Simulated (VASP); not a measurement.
Crystal: MgRh.

```xyz
2
Lattice="3.0992 0.0000 0.0000 0.0000 3.0992 0.0000 0.0000 0.0000 3.0992" Properties=species:S:1:pos:R:3 pbc="T T T"
Rh    1.5496    1.5496    1.5496
Mg    0.0000    0.0000    0.0000
```

```yaml
Program: VASP 6.6.1
Task: single point
Functional: PBE
Potentials_or_basis: VASP PAW PBE potentials, release 64 (Rh_pv, Mg)
Cutoff: 900 eV
k_mesh: 18 × 18 × 18
Occupations: methfessel-paxton, width 0.1 eV
Spin: no spin polarisation
```

On this cell: pressure 2.6 GPa; largest force zero by symmetry; band gap on the k mesh none (metal or under the smearing width).

The same run follows on a disturbed copy (grid = ENCUT=900 k=18x18x18 ISMEAR=1 SIGMA=0.1 PREC=Accurate EDIFF=1e-08 LREAL=False ADDGRID=False LASPH=True; atoms moved at random, drawn with an rms of 0.1 Å):

```
CELL_PARAMETERS angstrom
3.09920 0.00000 0.00000
0.00000 3.09920 0.00000
0.00000 0.00000 3.09920
ATOMIC_POSITIONS crystal
Rh 0.51536 0.47232 0.53515
Mg 0.99827 0.99476 0.98125
```

Task: What changes?

Result: The energy (extrapolated to zero smearing) moves by +52.1 meV/atom; pressure 4.2 GPa; largest force 1.123 eV/Å; band gap on the k mesh none (metal or under the smearing width).

Forces in eV/Å, atoms in the order of the input:
```
Rh  -0.334  0.435 -0.980
Mg   0.334 -0.435  0.980
```

Stress tensor (GPa, compression positive):
```
 4.64 -0.37  0.83
-0.37  4.52 -1.08
 0.83 -1.08  3.34
```

Cost: of two timed runs behind this (PBE single point; inputs of 2 atoms), the shorter needed 1.9 min of wall time and the longer 24 min, on one MPI rank of Intel Xeon Platinum 8259CL (Skylake/Cascade Lake). Launch command: `mpirun -np 1 vasp_std > vasp.out`. The hosts were shared with other jobs, which can slow a run.
